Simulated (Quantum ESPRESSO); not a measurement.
The system is InTe.

```
Te In
1.0
     0.00000    3.08000    3.08000
     3.08000    0.00000    3.08000
     3.08000    3.08000    0.00000
Te In
1 1
Cartesian
  3.0800 3.0800 3.0800
  0.0000 0.0000 0.0000
```

Program: Quantum ESPRESSO 7.5. Alike in all runs: task band structure; potentials or basis SG15 PBE 1.2; no spin polarisation; cell as given; cutoff (eV) 952; smearing fermi-dirac 0.05 eV.

Question: Order these runs on this cell by their pressure, lowest first.
A. level LDA; k mesh 8 × 8 × 8; SCF threshold 4e-10 Ry; form of the LDA correlation PZ81
B. level M06L; k mesh 6 × 6 × 6; SCF threshold 1e-08 Ry; symmetry off
C. level WC; k mesh 8 × 8 × 8; SCF threshold 4e-10 Ry

Answer: A (-1.5 GPa), C (0.3 GPa), B (4.7 GPa).

Caveats: the potentials were made for another functional, which shifts forces and pressure.

Runs at the PBE level aren't shown here.

Wall times with 2 atoms in the input: WC band structure, 83 s; LDA band structure, 84 s; M06L band structure, 12 min. They ran on one thread of AMD EPYC 7B13 (Zen 3). This isn't a like-for-like benchmark. The hosts were shared, so the times are rough.
